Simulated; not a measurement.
Take a crystal in which S has been replaced by Se on all its sites, with the cell rescaled by a rough guess (in some cases also distorted within its space group) and nothing relaxed:

```yaml
crystal:
  lattice:
    - [3.28815, 0.00000, 0.00000]
    - [0.00000, 3.11826, 3.13114]
    - [0.00000, -3.11826, 3.13114]
  atoms:
    - { symbol: Rb, position: [0.00000, 0.63916, 0.63916] }
    - { symbol: H, position: [0.00000, 0.09988, 0.09988] }
    - { symbol: Se, position: [0.50000, 0.12896, 0.12896] }
```

These are results of DFT PBEsol, scalar-relativistic, plane waves, PAW, not measurements.

Cutoff 420 eV; k points 12×8×8 on the computed 3-atom cell (Γ-centred); Gaussian smearing, width 0.02 eV; no spin polarisation.

(1) What pressure does the cell carry?

(2) Is it a metal on this mesh?

(3) What is its energy against the elements in their standard states?

## Answers

(1) The pressure is 4.4 GPa (positive in compression), so the cell would expand.

(2) No: the gap is 0.64 eV, the least direct gap 0.72 eV.

(3) -0.506 eV/atom at this unrelaxed geometry, with the elements in the same functional.

Time and hardware: 4 timed runs behind this took 1.3 to 27 s of wall time each, on 1 to 4 threads (processor not recorded). Among them: PBEsol single point, 27 s on one thread. Launch command of the longest: `dft run input.yaml --threads 1 --pin off --max-ram 1331MiB --backend cpu --events-out ev --progress --plain --runs-dir out`. The program was a development build.
